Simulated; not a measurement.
# PtAu: equation of state with PBE

The system is PtAu.

```
Au Pt
1.0
     2.79914    0.00000    0.00000
    -1.39957    2.42412    0.00000
     0.00000    0.00000    4.83734
Au Pt
1 1
Direct
  0.00000 0.00000 0.50000
  0.66667 0.33333 0.00000
```

The cell comes from a database or a generator and needn't be the stable form of this composition.

```
Program             : unnamed code
Task                : equation of state
Functional          : PBE
Potentials or basis : all-electron LAPW, scalar-relativistic
Basis error allowed : 0.0005 eV/atom
k mesh              : 11 × 11 × 6
Occupations         : fermi-dirac, width 0.05 eV
Spin                : no spin polarisation
```

The equilibrium volume is 16.78 Å³/atom and the bulk modulus at fixed shape and positions is 189 GPa. The pressure derivative of the bulk modulus is 5.6.

Energy against volume, from the lowest point:
```tsv
volume (Å³/atom)	energy (meV/atom)
15.427	76.96
15.755	42.09
16.084	18.51
16.412	4.88
16.740	0.00
17.068	2.81
17.396	12.37
```

All runs of the series together: 3.7 min on 1 thread of Intel(R) Xeon(R) 6975P-C (Granite Rapids) (shared host).

Caveat: the cell was scaled at fixed shape and fractional positions, which overstates the stiffness of a crystal with free parameters, most of all of layers and chains. The run has no spin-orbit coupling, so splittings on Au, Pt are missing.
